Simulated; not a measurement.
NbTe2: single point with PBEsol

NbTe2:

```xyz
3
Lattice="3.7205 0.0000 0.0000 -1.8602 3.2220 0.0000 0.0000 0.0000 7.1483" Properties=species:S:1:pos:R:3 pbc="T T T"
Te   -0.0150    2.1802    1.7953
Te    1.8760    1.1064    5.2983
Nb    0.0185    0.0105   -0.0004
```

The cell comes from a database or a generator and needn't be the stable form of this composition.

The cell isn't the ideal one: atoms moved at random, drawn with an rms of 0.05 Å.

- Program: an electronic-structure code
- Task: single point
- Functional: PBEsol
- Potentials or basis: all-electron LAPW, scalar-relativistic
- Cutoff: 245 eV (chosen from the basis error)
- Basis error allowed: 0.001 eV/atom
- k mesh: 8 × 8 × 4
- Occupations: fermi-dirac, width 0.05 eV
- Spin: no spin polarisation

| Item | Value |
| --- | --- |
| Pressure | -3.6 GPa |
| Largest force | 0.459 eV/Å |
| Band gap on the k mesh | none (metal or under the smearing width) |

Forces in eV/Å, atoms in the order of the input:
```
Te   0.147 -0.076  0.043
Te  -0.021 -0.062  0.376
Nb  -0.126  0.138 -0.419
```

Stress tensor (GPa, compression positive):
```
-4.03 -0.21  0.54
-0.21 -4.08 -0.04
 0.54 -0.04 -2.79
```

Levels at points of the mesh, in eV from the Fermi level:
```
              k point  band 37  band 38  band 39  band 40  band 41  band 42
   (0.00, 0.00, 0.00)    -0.45    -0.03     0.00     0.94     0.96     3.43
  (0.00, 0.00, -0.50)    -0.03    -0.01     0.40     0.80     0.81     3.71
  (0.00, -0.50, 0.00)    -2.42    -0.92    -0.76     1.35     1.78     2.80
 (0.00, -0.50, -0.50)    -1.53    -1.13    -0.62     1.35     1.84     3.14
  (-0.50, 0.00, 0.00)    -2.43    -0.93    -0.74     1.35     1.78     2.79
 (-0.50, 0.00, -0.50)    -1.51    -1.14    -0.61     1.35     1.85     3.14
 (-0.50, -0.50, 0.00)    -2.40    -0.91    -0.79     1.34     1.77     2.80
(-0.50, -0.50, -0.50)    -1.52    -1.16    -0.63     1.34     1.84     3.14
```

Run time: 83 s on 2 threads of Arm Neoverse V2, on a shared host, peak memory 0.87 GiB.

Spin-orbit coupling is left out, which matters for the levels of Te.
